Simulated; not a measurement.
# MnGa4 (Im-3m): further runs

One crystal, MnGa4, is run at these levels: PBEsol; tasks: single point.

Program: an electronic-structure code. These are calculated values, not measurements. Logs are shortened: lines on timing, memory, paths and dates and some standing lists are left out, and cuts for length are marked.

## 1. Starting point

It takes space group Im-3m (No. 229, cubic). Conventional cell: a = 5.544 Å, b = 5.544 Å, c = 5.544 Å, α = 90.00°, β = 90.00°, γ = 90.00°. Ga (site symmetry -3m) is surrounded by 2 Mn at 2.40 Å. Mn (site symmetry m-3m) has 8 Ga at 2.40 Å as nearest neighbours.

The cell is a database's computed one.

## 2. Single point, PBEsol

Contents of input.yaml:

```yaml
crystal:
  lattice:
    - [-2.77186439, 2.77186439, 2.77186439]
    - [2.77186439, -2.77186439, 2.77186439]
    - [2.77186439, 2.77186439, -2.77186439]
  atoms:
    - { symbol: Ga, position: [0.5, 0.5, 0.5] }
    - { symbol: Ga, position: [0.5, 0.0, 0.0] }
    - { symbol: Ga, position: [0.0, 0.5, 0.0] }
    - { symbol: Ga, position: [0.0, 0.0, 0.5] }
    - { symbol: Mn, position: [0.0, 0.0, 0.0] }
hamiltonian:
  xc: pbesol
  pseudopotentials: { kind: paw }
kpoints:
  mp_grid: { grid: [7, 7, 7] }
scf:
  occupations: { method: fermi_dirac, width: 0.05 }
output:
  forces: true
  stress: true
  eigenvalues: true
```

Potentials or basis: built-in PAW.

Launch:

```sh
$ dft run input.yaml --threads 2 --pin off --max-ram 5632MiB --backend cpu --events-out ev --progress --plain --runs-dir out
```

Standard output:

```text
Warning: RAYON_NUM_THREADS=2 ignored (pool sized by the plan → 2); use --threads N
Engine: dft, aarch64-unknown-linux-gnu
Pseudopotentials: kind: paw
Pseudopotential: Ga, paw, valence charge 13, recommended cutoff 420 eV (normal), Ga.paw
Pseudopotential: Mn, paw, valence charge 15, recommended cutoff 420 eV (normal), Mn.paw
Functional definition: PBEsol
  exchange = pbesol_x
  correlation = pbesol_c
Crystal: 5 atoms, lattice volume = 85.188 Å³
Basis set: ecut = 420 eV, 1601 PW (Γ), exchange–correlation on 72×72×72 points (8 copies of the dense FFT grid, shifted against one another)
Bands: 41, of which v1, the nominal top of the filled ones, is band 34 counted from 1 (33 counted from 0)
Symmetry: 48 space group operations
Space group: Im-3m (ITA 229), of the structure as read, at distance tolerance 4.4e-5 Å
k-points: 20 of 343
Non-local potential: Ga, projectors of the file, l = 0: 2, l = 1: 2, l = 2: 3, l = 3: 1
Non-local potential: Mn, projectors of the file, l = 0: 3, l = 1: 2, l = 2: 3, l = 3: 1
PAW form: soft (Blöchl's): semilocal exchange-correlation on the pseudo side does not see the compensation charge
PAW frozen core: Ga, regenerated for the run's functional, and the local potential with it (the file was generated under x = pbe(κ = 0.804, μ = 0.2195149727645171), c = pbe(β = 0.06672455060314922))
PAW frozen core: Mn, regenerated for the run's functional, and the local potential with it (the file was generated under x = pbe(κ = 0.804, μ = 0.2195149727645171), c = pbe(β = 0.06672455060314922))
PAW one-centre angular grid: Ga, 590 points (default); XC on 64 Gauss nodes
PAW one-centre angular grid: Mn, 590 points (default); XC on 64 Gauss nodes
Initial density: superposition of atomic densities (neutral atoms: chi_scale 0, normalization atom), corrected by the library's trained network
Initial wavefunctions: pseudopotential atomic-orbital guess
Functional: x = pbesol(κ = 0.804, μ = 0.12345679012345678), c = pbesol(β = 0.046)
SCF iter   1: F=—  HF=-18842.568590 eV  |F-HF|=—  |Δ(HF+E_count)|=         —  Δρ=3.28e-2  dr2=1.18e0  ethr=1.77e-3  ⟨swp⟩=6.2  Hψ=2871  notcnv=0
preconditioner: auto → Kerker (q_TF=auto, 2.621 Å⁻¹)  [metal: Δε(μ)=0.027 eV  Ē_g=14.323 eV  σ=0.050 eV  W_gap=0.14  n_scr=18 (ndim 8)  ℏωp=30.9 eV  f_vac=0.008  D(μ)=4.44/eV (n_scr^D=42)]
SCF iter   2: F=—  HF=-18842.514645 eV  |F-HF|=—  |Δ(HF+E_count)|=   5.39e-2  Δρ=1.61e-2  dr2=3.14e-1  ethr=1.76e-3  ⟨swp⟩=2.0  Hψ=1073  notcnv=0  defer=15
SCF iter   3: F=—  HF=-18842.496937 eV  |F-HF|=—  |Δ(HF+E_count)|=   1.77e-2  Δρ=2.13e-3  dr2=3.53e-3  ethr=4.69e-4  ⟨swp⟩=2.0  Hψ=913  notcnv=0  defer=20
SCF iter   4: F=—  HF=-18842.495064 eV  |F-HF|=—  |Δ(HF+E_count)|=   1.87e-3  Δρ=1.14e-3  dr2=1.14e-3  ethr=5.27e-6  ⟨swp⟩=2.0  Hψ=1382  notcnv=0  defer=21
SCF iter   5: F=—  HF=-18842.494827 eV  |F-HF|=—  |Δ(HF+E_count)|=   2.37e-4  Δρ=3.73e-4  dr2=1.83e-4  ethr=1.70e-6  ⟨swp⟩=2.0  Hψ=1381  notcnv=0  defer=21
SCF iter   6: F=—  HF=-18842.494806 eV  |F-HF|=—  |Δ(HF+E_count)|=   2.13e-5  Δρ=1.06e-4  dr2=1.78e-5  ethr=2.74e-7  ⟨swp⟩=2.0  Hψ=1055  notcnv=0  defer=21
SCF iter   7: F=—  HF=-18842.494808 eV  |F-HF|=—  |Δ(HF+E_count)|=   2.02e-6  Δρ=2.18e-5  dr2=6.08e-7  ethr=2.66e-8  ⟨swp⟩=2.0  Hψ=1015  notcnv=0  defer=21
SCF iter   8: F=—  HF=-18842.494808 eV  |F-HF|=—  |Δ(HF+E_count)|=   1.80e-9  Δρ=1.87e-5  dr2=3.57e-7  ethr=1.49e-10  ⟨swp⟩=8.9  Hψ=3680  notcnv=0
SCF iter   9: F=-18842.494808 eV  HF=-18842.494808 eV  |F-HF|=8.90e-9  |Δ(HF+E_count)|=   1.50e-8  Δρ=3.66e-6  dr2=1.28e-8  ethr=1.49e-10  ⟨swp⟩=3.0  Hψ=2785  notcnv=0
SCF 1 converged in 9 iterations: F = -18842.494808 eV  dr2 = 1.28e-8
SCF converged after 9 iterations
Free energy (F): -18842.494808 eV
Harris-Foulkes:  -18842.494808 eV  (|F-HF|=8.90e-9)
Internal energy: -18842.459474 eV  (E = F + TS)
E sigma→0 (E₀):  -18842.477141 eV
Entropy (-TS):   -0.035334 eV (-7.067 meV/atom)
Fermi energy:    11.169327 eV
--- Per-component energies (eV) ---
  E_band       = -378.666909
  E_kinetic    = 775.211191
  E_local      = -9718.422265  (includes V_loc(G=0)·N_el)
  E_nonlocal   = 1935.423159
  E_hartree    = 4468.830981
  E_xc         = -391.675113
  E_vxc        = -383.350398  (∫ρ·V_xc dr)
  E_paw        = -9057.666758  (= ΣΔE_a)
  E_vpaw       = -1925.198036  (= ΣTr[D̂ρ^β])
  E_aug_tail   = -0.000276  (compensation charges beyond the density's cutoff)
  E_ewald      = -6857.781953
  E_core_change = 3.621562  (= ΣΔE_core)
  E_smearing   = -0.035334  (= −TS)
  E_closure    = -0.000000  (closes the sum)
  Σ components = -18842.494808   (vs F -18842.494808, Δ=0.00e0)
--- Forces (eV/Å), atoms counted from 1 ---
  atom   1  Ga     0.00000000     0.00000000     0.00000000
  atom   2  Ga     0.00000000     0.00000000    -0.00000000
  atom   3  Ga     0.00000000    -0.00000000     0.00000000
  atom   4  Ga     0.00000000    -0.00000000     0.00000000
  atom   5  Mn    -0.00000000     0.00000000    -0.00000000
  max |Σ_I F_I| component: 2.92e-29 eV/Å
--- Stress (GPa, compression-positive) ---
       -2.016857       0.000000       0.000000
        0.000000      -2.016857       0.000000
        0.000000      -0.000000      -2.016857
  P = ⅓ Tr σ = -2.0169 GPa (-20.169 kbar)
--- Band table (eV; the first three rows and the last of 20) ---
  k-point 0: bands = ["-67.8109", "-36.7350", "-36.7350", "-36.7350", "-4.2136", "-4.2136", "-4.1240", "-4.1124", "-4.1124", "-4.0430", "-4.0430", "-4.0430", "-3.8889", "-3.8889", "-3.8889", "-3.8763", "-3.8763", "-3.8763", "-3.7507", "-3.7507", "-3.7507", "-3.6011", "-3.6011", "-3.6011", "-0.0248", "7.0073", "7.0073", "7.0073", "9.1748", "9.1748", "9.1748", "9.9362", "9.9362", "9.9362", "9.9432", "9.9432", "12.5920", "12.5920", "12.5920", "14.7085", "15.3693"]
  k-point 1: bands = ["-67.8109", "-36.7353", "-36.7352", "-36.7350", "-4.2024", "-4.1893", "-4.1067", "-4.0977", "-4.0925", "-4.0487", "-4.0252", "-4.0249", "-3.8965", "-3.8892", "-3.8878", "-3.8846", "-3.8748", "-3.8744", "-3.7634", "-3.7561", "-3.7552", "-3.6352", "-3.6184", "-3.6169", "0.1753", "6.3010", "6.6537", "6.8497", "8.7205", "9.1442", "9.1848", "9.3616", "9.5530", "10.4450", "10.4996", "10.7361", "12.7617", "12.9766", "13.0495", "15.3707", "15.7666"]
  k-point 2: bands = ["-67.8109", "-36.7360", "-36.7355", "-36.7350", "-4.1729", "-4.1223", "-4.0717", "-4.0624", "-4.0539", "-4.0326", "-3.9788", "-3.9775", "-3.9208", "-3.9184", "-3.8963", "-3.8852", "-3.8624", "-3.8566", "-3.8025", "-3.7712", "-3.7681", "-3.7273", "-3.6639", "-3.6583", "0.7748", "4.7456", "6.1060", "6.5576", "8.0778", "8.9093", "9.1571", "9.2735", "9.4697", "11.1163", "11.2981", "11.3194", "13.3074", "13.6025", "14.3310", "15.5129", "16.2899"]
  k-point 19: bands = ["-67.8108", "-36.7366", "-36.7366", "-36.7366", "-4.1688", "-4.1552", "-4.1552", "-4.0647", "-4.0529", "-4.0529", "-3.9362", "-3.9161", "-3.9161", "-3.8958", "-3.8799", "-3.8799", "-3.8624", "-3.8432", "-3.8432", "-3.7687", "-3.7670", "-3.7291", "-3.6085", "-3.5889", "3.4855", "4.2556", "4.2556", "5.8690", "6.2485", "6.8183", "8.6114", "8.7486", "8.7486", "11.1754", "11.2274", "13.1006", "14.2722", "14.2722", "15.4234", "17.5472", "18.5293"]
```

It took 2.5 s on 2 threads of Arm Neoverse V2, shared host; peak memory 0.39 GiB.

What came out:

- Free energy: -18842.4948 eV
- Pressure: -2.0 GPa
- Band gap on the k mesh: none (metal or under the smearing width)

Levels at points of the mesh, in eV from the Fermi level:
| k point | band 31 | band 32 | band 33 | band 34 | band 35 | band 36 |
| --- | --- | --- | --- | --- | --- | --- |
| (0.00, 0.00, 0.00) | -1.99 | -1.23 | -1.23 | -1.23 | -1.23 | -1.23 |

Caveat: the PAW data sets come from PBE, with cores solved anew for the run's functional, which leaves a small shift of forces and pressure.

## 3. Single point, PBEsol, collinear spin, ferromagnetic start

input.yaml, as its differences from that of step 2:

```diff
@@ -10,3 +10,3 @@
     - { symbol: Ga, position: [0.0, 0.0, 0.5] }
-    - { symbol: Mn, position: [0.0, 0.0, 0.0] }
+    - { symbol: Mn, position: [0.0, 0.0, 0.0], spin: 4.0 }
 hamiltonian:
@@ -14,2 +14,4 @@
   pseudopotentials: { kind: paw }
+magnetization:
+  spin_polarized: true
 kpoints:
```

Potentials or basis: built-in PAW.

Launch:

```sh
$ dft run input.yaml --threads 2 --pin off --max-ram 5632MiB --backend cpu --events-out ev --progress --plain --runs-dir out
```

Wall time 6.7 s (2 threads of Arm Neoverse V2, shared host); peak memory 0.45 GiB.

The run converged. Its results:

```
Free energy            : -18842.5173 eV
Pressure               : -1.8 GPa
Band gap on the k mesh : none (metal or under the smearing width)
Net moment             : 0.55 μB per cell
Absolute moment        : 0.73 μB per cell
Site moments           : Ga -0.01; Mn +0.59 μB
```

Levels at points of the mesh, in eV from the Fermi level:
Spin up:
```
           k point  band 31  band 32  band 33  band 34  band 35  band 36  band 37  band 38
(0.00, 0.00, 0.00)    -1.91    -1.47    -1.47    -1.15    -1.15    -1.15     1.36     1.36
```
Spin down:
```
           k point  band 29  band 30  band 31  band 32  band 33  band 34  band 35  band 36  band 37  band 38
(0.00, 0.00, 0.00)    -1.92    -1.92    -1.92    -1.14    -1.14    -1.14    -0.82    -0.82     1.66     1.66
```

Caveat: the moment fell far below its start of 4 μB, so a state of higher moment may lie lower in energy; the PAW data sets come from PBE, with cores solved anew for the run's functional, which leaves a small shift of forces and pressure.

## 4. Single point, PBEsol, collinear spin, random start

input.yaml, as its differences from that of step 3:

```diff
@@ -10,3 +10,3 @@
     - { symbol: Ga, position: [0.0, 0.0, 0.5] }
-    - { symbol: Mn, position: [0.0, 0.0, 0.0], spin: 4.0 }
+    - { symbol: Mn, position: [0.0, 0.0, 0.0], spin: -4.03 }
 hamiltonian:
```

Launch:

```sh
$ dft run input.yaml --threads 2 --pin off --max-ram 5632MiB --backend cpu --events-out ev --progress --plain --runs-dir out
```

Wall time 6.7 s (2 threads of Arm Neoverse V2, shared host); peak memory 0.45 GiB.

Results (log left out):

```
Free energy            : -18842.5173 eV
Pressure               : -1.8 GPa
Band gap on the k mesh : none (metal or under the smearing width)
Net moment             : -0.55 μB per cell
Absolute moment        : 0.73 μB per cell
Site moments           : Ga +0.01; Mn -0.59 μB
```

Levels at points of the mesh, in eV from the Fermi level:
Spin up:
```csv
k point,band 31,band 32,band 33,band 34,band 35,band 36
"(0.00, 0.00, 0.00)",-1.92,-1.14,-1.14,-1.14,-0.82,-0.82
```
Spin down:
| k point | band 30 | band 31 | band 32 | band 33 | band 34 | band 35 | band 36 | band 37 | band 38 | band 39 |
| --- | --- | --- | --- | --- | --- | --- | --- | --- | --- | --- |
| (0.00, 0.00, 0.00) | -1.91 | -1.91 | -1.47 | -1.47 | -1.15 | -1.15 | -1.15 | 1.36 | 1.36 | 1.36 |

Caveat: the moment fell far below its start of 4.03 μB, so a state of higher moment may lie lower in energy; the PAW data sets come from PBE, with cores solved anew for the run's functional, which leaves a small shift of forces and pressure.

## 5. Single point, PBEsol, collinear spin, ferromagnetic start

input.yaml, as its differences from that of step 4:

```diff
@@ -10,3 +10,3 @@
     - { symbol: Ga, position: [0.0, 0.0, 0.5] }
-    - { symbol: Mn, position: [0.0, 0.0, 0.0], spin: -4.03 }
+    - { symbol: Mn, position: [0.0, 0.0, 0.0], spin: 5.5 }
 hamiltonian:
@@ -24 +24,5 @@
   eigenvalues: true
+  write_density: true
+  write_potential: true
+  elf: true
+  volumetric_format: npy
```

Launch:

```sh
$ dft run input.yaml --threads 2 --pin off --max-ram 5632MiB --backend cpu --events-out ev --progress --plain --runs-dir out
```

It took 8 s on 2 threads of Arm Neoverse V2, shared host; peak memory 0.46 GiB.

The run converged. Its results:

```
Free energy            : -18842.5173 eV
Pressure               : -1.8 GPa
Band gap on the k mesh : none (metal or under the smearing width)
Net moment             : 0.55 μB per cell
Absolute moment        : 0.73 μB per cell
Site moments           : Ga -0.01; Mn +0.59 μB
```

Levels at points of the mesh, in eV from the Fermi level:
Spin up:
```csv
k point,band 31,band 32,band 33,band 34,band 35,band 36,band 37,band 38
"(0.00, 0.00, 0.00)",-1.91,-1.47,-1.47,-1.15,-1.15,-1.15,1.36,1.36
```
Spin down:
```
           k point  band 29  band 30  band 31  band 32  band 33  band 34  band 35  band 36  band 37  band 38
(0.00, 0.00, 0.00)    -1.92    -1.92    -1.92    -1.14    -1.14    -1.14    -0.82    -0.82     1.66     1.66
```

Caveat: the moment fell far below its start of 5.5 μB, so a state of higher moment may lie lower in energy; the PAW data sets come from PBE, with cores solved anew for the run's functional, which leaves a small shift of forces and pressure; the starting moments weren't kept.

## 6. The runs side by side

| spin | gap on the mesh (eV) | pressure (GPa) | moment (μB) |
| --- | --- | --- | --- |
| off | none | -2.0 | - |
| collinear, ferromagnetic start | none | -1.8 | 0.55 |
| collinear, random start | none | -1.8 | 0.55 |

Alike in all rows: task single point; level PBEsol; potentials or basis built-in PAW; cell as given; k mesh 7 × 7 × 7; cutoff (eV) 420; smearing fermi-dirac 0.05 eV.

Every run on the cell as given and a fine mesh finds a metal.

Caveats: the PAW data sets come from PBE, with cores solved anew for the run's functional, which leaves a small shift of forces and pressure; the moment fell far below its start of 5.5 μB, so a state of higher moment may lie lower in energy (some runs); the starting moments weren't kept (some runs); the moment fell far below its start of 4.03 μB, so a state of higher moment may lie lower in energy (some runs).

Absolute energies hang on the potentials; compare differences alone.
